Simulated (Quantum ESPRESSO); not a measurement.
# BeNi (P1) in Quantum ESPRESSO: tuning ranks x threads

Aim: find the choice of ranks x threads that runs BeNi fastest, at PBEsol. This setting moves, with any that are tied to it; all else stays.

Program: Quantum ESPRESSO 7.5. These are calculated values, not measurements. Logs are shortened: lines on timing, memory, paths and dates and some standing lists are left out, and cuts for length are marked.

## (1) The cell of the first run

The typed cell holds 2 atoms: a = 2.587 Å, b = 2.587 Å, c = 2.587 Å, α = 90.00°, β = 90.00°, γ = 90.00°.

The cell comes from a database or a generator and needn't be the stable form of this composition.

The cell isn't the ideal one: atoms moved at random, drawn with an rms of 0.15 Å.

## (2) With ranks x threads 16x1

Contents of pw.in:

```
&CONTROL
  calculation = 'scf'
  prefix = 'pwscf'
  outdir = './tmp'
  pseudo_dir = './pseudo'
  tprnfor = .true.
  tstress = .true.
  disk_io = 'nowf'
/
&SYSTEM
  ibrav = 0
  nat = 2
  ntyp = 2
  ecutwfc = 98
  nbnd = 21
  occupations = 'smearing'
  smearing = 'gaussian'
  degauss = 0.00734986
  nspin = 2
  starting_magnetization(1) = 0.0556
  starting_magnetization(2) = 0
/
&ELECTRONS
  conv_thr = 4d-10
  electron_maxstep = 80
  mixing_beta = 0.3
/
ATOMIC_SPECIES
Ni    58.6934 Ni.upf
Be     9.0122 Be.upf
CELL_PARAMETERS angstrom
   2.5869995900    0.0000000000    0.0000000000
   0.0000000000    2.5869995900    0.0000000000
   0.0000000000    0.0000000000    2.5869995900
ATOMIC_POSITIONS crystal
Ni     0.5440840000    0.4828190000    0.4613560000
Be     0.0337290000   -0.0002320000    0.0288920000
K_POINTS automatic
10 10 10 0 0 0
```

Potentials or basis: PseudoDojo 0.4.1 SR PBEsol standard.

The run is started by

```bash
$ OMP_NUM_THREADS=1 mpirun -n 16 pw.x -nk 16 -in pw.in > pw.out
```

pw.out:

```text
This program is part of the open-source Quantum ESPRESSO suite
     for quantum simulation of materials; please cite
         "P. Giannozzi et al., J. Phys.:Condens. Matter 21 395502 (2009);
         "P. Giannozzi et al., J. Phys.:Condens. Matter 29 465901 (2017);
         "P. Giannozzi et al., J. Chem. Phys. 152 154105 (2020);
     in publications or presentations arising from this work. More details at

     K-points division:     npool     =      16
     Subspace diagonalization in iterative solution of the eigenvalue problem:
     a serial algorithm will be used

     G-vector sticks info
     --------------------
     sticks:   dense  smooth     PW     G-vecs:    dense   smooth      PW
     Sum         749     749    233                15419    15419    2601

     Using Slab Decomposition

     bravais-lattice index     =            0
     lattice parameter (alat)  =       4.8887  a.u.
     unit-cell volume          =     116.8384 (a.u.)^3
     number of atoms/cell      =            2
     number of atomic types    =            2
     number of electrons       =        22.00
     number of Kohn-Sham states=           21
     kinetic-energy cutoff     =      98.0000  Ry
     charge density cutoff     =     392.0000  Ry
     scf convergence threshold =      4.0E-10
     mixing beta               =       0.3000
     number of iterations used =            8  plain     mixing
     Exchange-correlation= PBESOL
                           (   1   4  10   8   0   0   0)

     celldm(1)=   4.888721  celldm(2)=   0.000000  celldm(3)=   0.000000
     celldm(4)=   0.000000  celldm(5)=   0.000000  celldm(6)=   0.000000

     crystal axes: (cart. coord. in units of alat)
               a(1) = (   1.000000   0.000000   0.000000 )
               a(2) = (   0.000000   1.000000   0.000000 )
               a(3) = (   0.000000   0.000000   1.000000 )

     reciprocal axes: (cart. coord. in units 2 pi/alat)
               b(1) = (  1.000000  0.000000  0.000000 )
               b(2) = (  0.000000  1.000000  0.000000 )
               b(3) = (  0.000000  0.000000  1.000000 )

     PseudoPot. # 1 for Ni read from file:
     Ni.upf
     Pseudo is Norm-conserving + core correction, Zval = 18.0
     Generated using ONCVPSP code by D. R. Hamann
     Using radial grid of 1356 points,  6 beta functions with:
                l(1) =   0
                l(2) =   0
                l(3) =   1
                l(4) =   1
                l(5) =   2
                l(6) =   2

     PseudoPot. # 2 for Be read from file:
     Be.upf
     Pseudo is Norm-conserving, Zval =  4.0
     Generated using ONCVPSP code by D. R. Hamann
     Using radial grid of 1358 points,  4 beta functions with:
                l(1) =   0
                l(2) =   0
                l(3) =   1
                l(4) =   1

     atomic species   valence    mass     pseudopotential
     Ni               18.00    58.69340     Ni( 1.00)
     Be                4.00     9.01220     Be( 1.00)

     Starting magnetic structure
     atomic species   magnetization
     Ni              0.056
     Be              0.000

     No symmetry found

   Cartesian axes

     site n.     atom                  positions (alat units)
         1        Ni     tau(   1) = (   0.5440840   0.4828190   0.4613560  )
         2        Be     tau(   2) = (   0.0337290  -0.0002320   0.0288920  )

     number of k points=   504  Gaussian smearing, width (Ry)=  0.0073

     Number of k-points >= 100: set verbosity='high' to print them.

     Dense  grid:    15419 G-vectors     FFT dimensions: (  32,  32,  32)

     Generating pointlists ...
     new r_m :   0.3351 (alat units)  1.6384 (a.u.) for type    1
     new r_m :   0.3351 (alat units)  1.6384 (a.u.) for type    2

     Initial potential from superposition of free atoms

     starting charge      21.9996, renormalised to      22.0000
     Starting wfcs are   12 randomized atomic wfcs +    9 random wfcs

     Self-consistent Calculation

     iteration #  1     ecut=    98.00 Ry     beta= 0.30
     Davidson diagonalization with overlap
     ethr =  1.00E-02,  avg # of iterations =  6.0

     Threshold (ethr) on eigenvalues was too large:
     Diagonalizing with lowered threshold

     Davidson diagonalization with overlap
     ethr =  1.15E-04,  avg # of iterations =  1.5

     total energy              =    -363.12572076 Ry
     estimated scf accuracy    <       0.02551595 Ry

     total magnetization       =     0.24 Bohr mag/cell
     absolute magnetization    =     0.33 Bohr mag/cell

     iteration #  2     ecut=    98.00 Ry     beta= 0.30
     Davidson diagonalization with overlap
     ethr =  1.16E-04,  avg # of iterations =  1.0

     total energy              =    -363.12864994 Ry
     estimated scf accuracy    <       0.01273170 Ry

     total magnetization       =     0.20 Bohr mag/cell
     absolute magnetization    =     0.29 Bohr mag/cell

     iteration #  3     ecut=    98.00 Ry     beta= 0.30
     Davidson diagonalization with overlap
     ethr =  5.79E-05,  avg # of iterations =  1.1

     total energy              =    -363.13020576 Ry
     estimated scf accuracy    <       0.00363393 Ry

     total magnetization       =     0.16 Bohr mag/cell
     absolute magnetization    =     0.22 Bohr mag/cell

     iteration #  4     ecut=    98.00 Ry     beta= 0.30
     Davidson diagonalization with overlap
     ethr =  1.65E-05,  avg # of iterations =  1.1

     total energy              =    -363.13073753 Ry
     estimated scf accuracy    <       0.00074800 Ry

     total magnetization       =     0.12 Bohr mag/cell
     absolute magnetization    =     0.17 Bohr mag/cell

     iteration #  5     ecut=    98.00 Ry     beta= 0.30
     Davidson diagonalization with overlap
     ethr =  3.40E-06,  avg # of iterations =  1.4

     total energy              =    -363.13095783 Ry
     estimated scf accuracy    <       0.00010144 Ry

     total magnetization       =     0.08 Bohr mag/cell
     absolute magnetization    =     0.11 Bohr mag/cell

     iteration #  6     ecut=    98.00 Ry     beta= 0.30
     Davidson diagonalization with overlap
     ethr =  4.61E-07,  avg # of iterations =  1.5

     total energy              =    -363.13101001 Ry
     estimated scf accuracy    <       0.00004580 Ry

     total magnetization       =     0.06 Bohr mag/cell
     absolute magnetization    =     0.07 Bohr mag/cell

     iteration #  7     ecut=    98.00 Ry     beta= 0.30
     Davidson diagonalization with overlap
     ethr =  2.08E-07,  avg # of iterations =  1.5

     total energy              =    -363.13102666 Ry
     estimated scf accuracy    <       0.00001254 Ry

     total magnetization       =     0.04 Bohr mag/cell
     absolute magnetization    =     0.04 Bohr mag/cell

     iteration #  8     ecut=    98.00 Ry     beta= 0.30
     Davidson diagonalization with overlap
     ethr =  5.70E-08,  avg # of iterations =  2.0

     total energy              =    -363.13106454 Ry
     estimated scf accuracy    <       0.00000177 Ry

     total magnetization       =     0.01 Bohr mag/cell
     absolute magnetization    =     0.01 Bohr mag/cell

     iteration #  9     ecut=    98.00 Ry     beta= 0.30
     Davidson diagonalization with overlap
     ethr =  8.04E-09,  avg # of iterations =  1.9

     total energy              =    -363.13106499 Ry
     estimated scf accuracy    <       0.00000081 Ry

     total magnetization       =     0.01 Bohr mag/cell
     absolute magnetization    =     0.01 Bohr mag/cell

     iteration # 10     ecut=    98.00 Ry     beta= 0.30
     Davidson diagonalization with overlap
     ethr =  3.66E-09,  avg # of iterations =  1.5

     total energy              =    -363.13106511 Ry
     estimated scf accuracy    <       0.00000004 Ry

     total magnetization       =     0.00 Bohr mag/cell
     absolute magnetization    =     0.00 Bohr mag/cell

     iteration # 11     ecut=    98.00 Ry     beta= 0.30
     Davidson diagonalization with overlap
     ethr =  1.62E-10,  avg # of iterations =  2.2

     total energy              =    -363.13106623 Ry
     estimated scf accuracy    <       0.00000006 Ry

     total magnetization       =    -0.00 Bohr mag/cell
     absolute magnetization    =     0.00 Bohr mag/cell

     iteration # 12     ecut=    98.00 Ry     beta= 0.30
     Davidson diagonalization with overlap
     ethr =  1.62E-10,  avg # of iterations =  2.0

     total energy              =    -363.13106629 Ry
     estimated scf accuracy    <       0.00000001 Ry

     total magnetization       =    -0.00 Bohr mag/cell
     absolute magnetization    =     0.00 Bohr mag/cell

     iteration # 13     ecut=    98.00 Ry     beta= 0.30
     Davidson diagonalization with overlap
     ethr =  4.78E-11,  avg # of iterations =  2.0

     Magnetic moment per site  (integrated on atomic sphere of radius R)
     atom   1 (R=0.335)  charge= 15.8837  magn= -0.0002
     atom   2 (R=0.335)  charge=  2.9384  magn=  0.0000

     End of self-consistent calculation

     Number of k-points >= 100: set verbosity='high' to print the bands.

     the Fermi energy is    15.7548 ev

!    total energy              =    -363.13106637 Ry
     estimated scf accuracy    <          3.3E-10 Ry
     smearing contrib. (-TS)   =      -0.00045918 Ry
     internal energy E=F+TS    =    -363.13060719 Ry

     The total energy is F=E-TS. E is the sum of the following terms:
     one-electron contribution =    -205.57908451 Ry
     hartree contribution      =     110.42340200 Ry
     xc contribution           =     -47.32842643 Ry
     ewald contribution        =    -220.64649825 Ry

     total magnetization       =    -0.00 Bohr mag/cell
     absolute magnetization    =     0.00 Bohr mag/cell

     convergence has been achieved in  13 iterations

     Forces acting on atoms (cartesian axes, Ry/au):

     atom    1 type  1   force =    -0.00810822    0.01322437    0.04818962
     atom    2 type  2   force =     0.00810822   -0.01322437   -0.04818962

     Total force =     0.071594     Total SCF correction =     0.000055

     Computing stress (Cartesian axis) and pressure

          total   stress  (Ry/bohr**3)                   (kbar)     P=       23.38
   0.00024082  -0.00001662  -0.00005830           35.43       -2.44       -8.58
  -0.00001662   0.00023002   0.00009488           -2.44       33.84       13.96
  -0.00005830   0.00009488   0.00000596           -8.58       13.96        0.88

=------------------------------------------------------------------------------=
   JOB DONE.
=------------------------------------------------------------------------------=
```

Run time: 49 s. Hardware: 16 MPI ranks of Arm Neoverse N1, host not shared; peak memory 1.6 GiB.

Results:

* Free energy: -4940.6499 eV
* Pressure: 2.3 GPa
* Largest force: 1.302 eV/Å
* Band gap on the k mesh: none (metal or under the smearing width)
* Net moment: 0.00 μB per cell
* Absolute moment: 0.00 μB per cell
* Valence electrons inside the program's atomic spheres: Ni 15.88; Be 2.94

## (3) With ranks x threads 8x2

pw.in is that of step 2.

Potentials or basis: PseudoDojo 0.4.1 SR PBEsol standard.

The run is started by

```bash
$ OMP_NUM_THREADS=2 mpirun -n 8 pw.x -nk 8 -in pw.in > pw.out
```

It took 78 s on 8 MPI ranks of Arm Neoverse N1, host not shared; peak memory 1.1 GiB.

It converged, with:

* Free energy: -4940.6499 eV
* Pressure: 2.3 GPa
* Largest force: 1.302 eV/Å
* Band gap on the k mesh: none (metal or under the smearing width)
* Net moment: 0.00 μB per cell
* Absolute moment: 0.00 μB per cell
* Valence electrons inside the program's atomic spheres: Ni 15.88; Be 2.94

## (4) With ranks x threads 4x4

pw.in is that of step 3.

The run is started by

```bash
$ OMP_NUM_THREADS=4 mpirun -n 4 pw.x -nk 4 -in pw.in > pw.out
```

It took 2.1 min on 4 MPI ranks of Arm Neoverse N1, host not shared; peak memory 0.84 GiB.

Results (log left out):

```
Free energy                                           : -4940.6499 eV
Pressure                                              : 2.3 GPa
Largest force                                         : 1.302 eV/Å
Band gap on the k mesh                                : none (metal or under the smearing width)
Net moment                                            : 0.00 μB per cell
Absolute moment                                       : 0.00 μB per cell
Valence electrons inside the program's atomic spheres : Ni 15.88; Be 2.94
```

## (5) With ranks x threads 2x8

pw.in is that of step 4.

The run is started by

```bash
$ OMP_NUM_THREADS=8 mpirun -n 2 pw.x -nk 2 -in pw.in > pw.out
```

Wall time 3.9 min (2 MPI ranks of Arm Neoverse N1, host not shared); peak memory 0.74 GiB.

It converged, with:

```
Free energy                                           : -4940.6499 eV
Pressure                                              : 2.3 GPa
Largest force                                         : 1.302 eV/Å
Band gap on the k mesh                                : none (metal or under the smearing width)
Net moment                                            : 0.00 μB per cell
Absolute moment                                       : 0.00 μB per cell
Valence electrons inside the program's atomic spheres : Ni 15.88; Be 2.94
```

## (6) With ranks x threads 1x16

pw.in is that of step 5.

Potentials or basis: PseudoDojo 0.4.1 SR PBEsol standard.

The run is started by

```bash
$ OMP_NUM_THREADS=16 mpirun -n 1 pw.x -in pw.in > pw.out
```

Wall time 7.7 min (1 MPI rank of Arm Neoverse N1, host not shared); peak memory 0.67 GiB.

Results (log left out):

```yaml
Free_energy: -4940.6499 eV
Pressure: 2.3 GPa
Largest_force: 1.302 eV/Å
Band_gap_on_the_k_mesh: none (metal or under the smearing width)
Net_moment: 0.00 μB per cell
Absolute_moment: 0.00 μB per cell
Valence_electrons_inside_the_program's_atomic_spheres: Ni 15.88; Be 2.94
```

## (7) Summary

```tsv
ranks x threads	energy less the last converged row (meV/atom)	SCF cycles	wall time (s)
16x1	0.00	13	49
8x2	0.00	13	78
4x4	0.00	13	130
2x8	0.00	13	240
1x16	0.00	13	460
```

Fastest here: 16x1 (49 s); slowest of those that converged: 1x16 (460 s). These are single runs, one after another on one machine, so differences under about a fifth mean little.
